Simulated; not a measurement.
# NbSb2: do energies and stresses tell the same story?

The calculation used DFT PBEsol, scalar-relativistic, plane waves, PAW.

Plane waves to 420 eV, a k mesh through Γ of 10×10×6 on the computed 6-atom cell and Gaussian smearing (0.10 eV); no spin polarisation.

Relaxed cell: C2/m, a = 10.228 Å, b = 3.615 Å, c = 8.311 Å, α = 90.00°, β = 120.04°, γ = 90.00°, 6 atoms in the primitive cell. Whether it is the stable form of this composition wasn't checked.

Energies at zero smearing and pressures from the stress tensor, at volumes with shape and atoms relaxed:
| V (Å³/atom) | E − E(first) (meV/atom) | P (GPa) |
| --- | --- | --- |
| 20.838 | 0.00 | 7.59 |
| 21.503 | -22.74 | 3.48 |
| 22.168 | -29.78 | 0.00 |
| 22.833 | -23.51 | -2.95 |
| 23.498 | -6.00 | -5.43 |

Problem. Check P = −dE/dV between neighbouring volumes, and get the bulk modulus from the pressures alone.

Solution. With 1 eV/Å³ = 160.2 GPa:
| middle V (Å³/atom) | −ΔE/ΔV (GPa) | mean P (GPa) |
| --- | --- | --- |
| 21.171 | 5.479 | 5.530 |
| 21.836 | 1.695 | 1.739 |
| 22.501 | -1.510 | -1.471 |
| 23.166 | -4.219 | -4.188 |

The two differ by 0.05 GPa at most. The mean of two end pressures misses the average over a step by about ΔV² P″/12, up to 0.06 GPa here; with that taken off 0.01 GPa remains. Around V = 22.168 Å³/atom, the two neighbours give B = −V ΔP/ΔV = 22.168 × 6.42 / 1.330 = 107.0 GPa, against B0 = 106.5 GPa from the Birch–Murnaghan fit of the energies.

Wall-clock times with 6 atoms in the input, where recorded: PBEsol fixed-volume relaxation (7 runs), 63 s to 2.7 min each; PBEsol single point, 90 s; PBEsol cell relaxation, 2 min. They ran on 2 threads of Arm Neoverse V2 or Intel Xeon 6975P-C (Granite Rapids). Each time covers all that its run computed. The hosts were shared with other jobs. The program was a development build.
